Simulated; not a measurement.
AlHO2: O-17 NMR of the central transition

Cell: a Materials Project structure (computed, not necessarily an observed phase), taken as it stands.

Space group Pnma (No. 62); a = 9.3871, b = 2.8380, c = 4.3860 Å.

```csv
site,Wyckoff,site symmetry,x,y,z
Al,4c,.m.,0.3566,0.2500,0.4506
H,4c,.m.,0.5909,0.2500,0.0894
O9,4c,.m.,0.6977,0.2500,0.7950
O13,4c,.m.,0.5547,0.2500,0.3042
```

One atom of each set is listed.

Method: Kohn–Sham DFT, PBE, plane waves and PAW, scalar-relativistic, 420 eV cutoff, Γ-centred 3×8×5 k-points, Fermi–Dirac smearing 0.02 eV.

O-17 has I = 5/2 and Q = -25.58 mb (Pyykkö 2018); at 16.4 T its Larmor frequency is ν₀ = 94.7 MHz. Only the quadrupole interaction is simulated: positions count from each site's isotropic chemical shift, and J coupling is left out, as are shift anisotropy and dipolar coupling, which fast spinning averages.

(1) What does the O-17 spectrum (fast magic-angle spinning) show for each site?

Answers

(1) 

```json
{"site": "O9", "first shell": "3 Al at 1.85–1.86 Å; also 3 H at 1.63–2.60 Å", "C_Q (MHz)": "1.83", "η": "0.46", "P_Q (MHz)": "1.89", "δ_QIS (ppm)": "-2.39", "breadth (kHz)": "0.526"}
{"site": "O13", "first shell": "1 H at 1.00 Å, 3 Al at 1.97 Å; also 1 Al at 3.05 Å", "C_Q (MHz)": "-4.99", "η": "0.12", "P_Q (MHz)": "5.01", "δ_QIS (ppm)": "-16.8", "breadth (kHz)": "3.52"}
```

δ_QIS = −(ν_Q²/30ν₀²)[I(I+1) − 3/4](1 + η²/3) × 10⁶ ppm with ν_Q = 3|C_Q|/[2I(2I−1)]; it falls as 1/B₀² in ppm, and the breadth as 1/B₀ in kHz.

At O9 V_zz stands upright on the plane through its three neighbours (within 3°). At O13 V_zz points along its shortest bond, to H (within 3°).

At this cell the PBE pressure is 8 GPa, so with PBE the cell would grow if it were relaxed. The entry's cell may itself be off. The largest force is 0.3 eV/Å, so the atoms aren't at the calculated equilibrium and relaxing them would move these values.

Time and hardware: the run behind this (16 atoms in its input) took 11 s of wall time on one thread of Intel Xeon Platinum 8375C (Ice Lake). The command was `dft run input.yaml --threads 1 --pin off --max-ram 2560MiB --backend cpu --events-out ev --progress --plain --runs-dir out`. The host was shared, and the program was a development build.
